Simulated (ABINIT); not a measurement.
Runs of ABINIT 10.8.3 (patched build) on AlP. It takes space group F-43m (No. 216, cubic). Conventional cell: a = 5.451 Å, b = 5.451 Å, c = 5.451 Å, α = 90.00°, β = 90.00°, γ = 90.00°. P (site symmetry -43m) is surrounded by 4 Al at 2.36 Å. Al (site symmetry -43m) is surrounded by 4 P at 2.36 Å. 

```tsv
task	level	potentials or basis	cell	cutoff (eV)	cell freedom (optcell)	optimiser (ionmov)	cutoff smearing ecutsm (Ha)	force stop (Ha/bohr)	gap on the mesh (eV)	pressure (GPa)
single point	LDA-PZ	PseudoDojo NC SR LDA v0.4.1 standard	as given	490	-	-	-	-	1.44	(a)
single point	PBEsol	PseudoDojo NC SR PBEsol v0.4.1 standard	as given	490	-	-	-	-	1.42	0.9
relaxation of cell and atoms	PBEsol	PseudoDojo NC SR PBEsol v0.4.1 standard	relaxed	599	2	2	0.5	2e-05	1.44	0.0
single point	PBEsol	PseudoDojo NC SR PBEsol v0.4.1 standard	cell relaxed	599	-	-	-	-	1.44	0.0
```

Alike in all rows: no spin polarisation; k mesh 6 × 6 × 6; smearing fermi-dirac 0.05 eV.

Q: Fill in the values left out.

A: (a) -1.1.

Caveats: the cutoff is short for stress, so the pressure is rough (some runs).

A k mesh can miss the band edges.

Runs at the PBE level aren't shown here.

Time and hardware: 4 timed runs behind this (inputs of 2 atoms) took 4.8 to 32 s of wall time each, on one thread of Arm Neoverse V1 or Intel Xeon Platinum 8175M (Skylake/Cascade Lake). The hosts were shared with other jobs.
